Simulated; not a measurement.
CaS: how the free axis answers a strain

CaS, Fm-3m, a = 5.633 Å. The program: PBEsol, PAW, 420 eV, Γ-centred 8×8×6 mesh on 4 atoms, Gaussian smearing 0.02 eV; no spin polarisation. Series: biaxial strain in the a-b plane, c and atoms relaxed; x is the strain in per cent. The axes a, b, c are those of the computed cell (3.983, 3.983, 5.633 Å), along [1 1 0], [-1 1 0], [0 0 1] of the cell named above. y is the change of c in per cent of 5.633 Å.

```tsv
x (%)	y (%)
-3.0	1.03
-2.0	0.69
-1.0	0.34
0.0	0.00
1.0	-0.33
2.0	-0.65
3.0	?
```

Q: Fit y = c1 x + c2 x² to the other rows, say what c1 measures, and predict the missing y.

A: Least squares on the rows shown. y = −0.3336 x + 0.003764 x². With no stress along c, c1 = −2C12/C11 = -0.334. At x = 3.0 the fit asked for gives -0.97 %. The run gave -0.96 %, so the fit is 0.01 % too low, a small miss on the scale of the series.

Cost: 13 of the runs behind this (inputs of 4 atoms) took 11 to 50 s of wall time each (median 21 s), on one thread (processor not recorded). The program was a development build.
